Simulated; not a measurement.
## NiHO2: convergence with k mesh

Crystal: NiHO2.

```
Ni O H
1.0
     2.97856    0.00000    0.00000
    -1.48928    2.57951    0.00000
     0.00000    0.00000    4.57925
Ni O H
1 2 1
Cartesian
  -0.0024 1.7284 0.0391
  1.4517 0.8490 1.0701
  -0.0352 0.0087 3.6466
  1.5211 0.8642 2.0434
```

The cell comes from a database or a generator and needn't be the stable form of this composition.

The cell isn't the ideal one: atoms moved at random, drawn with an rms of 0.05 Å.

| Quantity | Value |
| --- | --- |
| Program | unnamed code |
| Task | convergence study |
| Functional | r2SCAN |
| Potentials or basis | SPMS NC |
| Cutoff | 1034 eV (not typed: the program's choice for these potentials) |
| k mesh | 3 × 3 × 2 |
| Occupations | methfessel-paxton, width 0.1 eV |
| Spin | collinear spin, ferromagnetic start |
| Starting moments | [1.0, 0.0, 0.0, 0.0] μB |

These are the settings of the first run; the series varies k mesh, with any setting tied to it.

Hardware: 2 threads of Intel(R) Xeon(R) 6975P-C (Granite Rapids), on a shared host.

Question: The values tried are 3 × 3 × 2, 4 × 4 × 2, 5 × 5 × 3, 6 × 6 × 4, 7 × 7 × 4, 9 × 9 × 5, 12 × 12 × 7, 14 × 14 × 8, 17 × 17 × 10, loosest first. From which on does the absolute moment stay within 0.02 μB of the tightest run that finished?

Answer: From 6 × 6 × 4 on.

```csv
k mesh,"energy less the tightest run, at zero smearing (meV/atom)",pressure (GPa),largest force (eV/Å),absolute moment (μB),SCF cycles,CPU time (s),peak memory (GiB)
3 × 3 × 2,-27.57,-11.12,0.926,1.28,15,13,0.53
4 × 4 × 2,-2.28,-10.74,0.810,1.22,15,17,0.55
5 × 5 × 3,3.25,-10.66,0.822,1.20,15,29,0.6
6 × 6 × 4,3.78,-10.66,0.866,1.21,15,51,0.72
7 × 7 × 4,1.47,-10.70,0.912,1.23,14,59,0.8
9 × 9 × 5,-0.75,-10.71,0.876,1.23,14,110,1.1
12 × 12 × 7,0.20,-10.70,0.884,1.23,14,260,1.9
14 × 14 × 8,-0.28,-10.71,0.887,1.23,14,410,2.7
17 × 17 × 10,0.00,-10.70,0.881,1.23,14,750,4.4
```

Against the tightest run, the energy stays within 1 meV/atom from 9 × 9 × 5 on; the pressure stays within 0.1 GPa from 4 × 4 × 2 on. Not settled before the last step: the largest force (to 0.005 eV/Å). Meshes of other sizes hit other points, so gaps and Fermi surfaces needn't settle smoothly. The tightest run that finished is the yardstick and may itself not be fully converged.

Caveat, for the tightest run too: the meta-GGA runs on potentials made for a GGA; the magnetic or orbital state may not be the lowest; the pressure holds a Pulay correction of +0.6 GPa for the finite cutoff; the potentials were made for another functional, which shifts forces and pressure; a cell with one magnetic atom can't hold antiferromagnetic order, which such compounds often take; semilocal functionals often make such compounds metallic where correlation or magnetic order opens a gap, which also shifts bond lengths.
